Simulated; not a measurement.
# How Eu2PBr answers to pressure

```cif
data_structure
_symmetry_space_group_name_H-M 'R-3m:H'
_symmetry_Int_Tables_number 166
_cell_length_a 4.3850
_cell_length_b 4.3850
_cell_length_c 21.9000
_cell_angle_alpha 90.000
_cell_angle_beta 90.000
_cell_angle_gamma 120.000
_cell_volume 364.68
loop_
_atom_site_label
_atom_site_type_symbol
_atom_site_symmetry_multiplicity
_atom_site_Wyckoff_symbol
_atom_site_fract_x
_atom_site_fract_y
_atom_site_fract_z
_atom_site_occupancy
Eu1 Eu 6 c 0.33333 0.66667 0.90395 1
P1 P 3 b 0.66667 0.33333 0.83333 1
Br1 Br 3 a 0.00000 0.00000 0.00000 1
```

The runs use the primitive cell with vectors (2.192, 1.266, 7.300), (-2.192, 1.266, 7.300), (0.000, -2.532, 7.300) Å, to which the k mesh refers.

The cell is COD entry 1530044, as deposited and not checked against the literature; nothing was relaxed.

Semilocal functionals without a Hubbard term describe localised f shells poorly; where the shell is localised, the real material differs.

Other magnetic orders may lie lower; this is the state that the run reached.

No spin–orbit coupling, which matters for the heavy atoms here.

These are results of DFT, PBE, all-electron LAPW, scalar-relativistic, not measurements.

Sampling and basis: a Γ-centred 11×11×11 k mesh, Fermi–Dirac smearing of 0.08 eV, basis error target 0.5 meV/atom, spin-polarised from start moments Eu1 7, Eu2 7 μB.

The cell is scaled evenly with fractional coordinates held.

| V/V(cell) | P (GPa) | cell moment (μB) |
| --- | --- | --- |
| 0.9750 | -0.81 | 13.972 |
| 1.0000 | -1.64 | 13.980 |
| 1.0250 | -2.37 | 13.987 |
| 1.0500 | -3.00 | 13.991 |

(1) From the rows at 0.9750 and 1.0250, what is the bulk modulus at the cell's volume?

(2) How does the moment scale with volume?

(3) Predict the row at V/V(cell) = 0.9500. How far is a linear estimate of P off?

Answers

(1) B = −ΔP/Δln V = −[(-2.37) − (-0.81)]/0.05001 = 31.2 GPa. This is the modulus at -1.64 GPa, not at zero pressure.

(2) dln M/dln V = ln(13.987/13.972)/0.05001 = 0.02: the moment hardly moves, as with a saturated or integer moment.

(3) P = 0.16 GPa, moment 13.960 μB. The linear estimate P(cell) − B ln(V/V(cell)) = -0.04 GPa misses by 0.20 GPa, since the modulus grows under compression.

Timing: 5 timed runs behind this (inputs of 4 atoms) took 8 to 23 min of wall time each (median 9.9 min), on one thread (processor not recorded). The program was a development build.
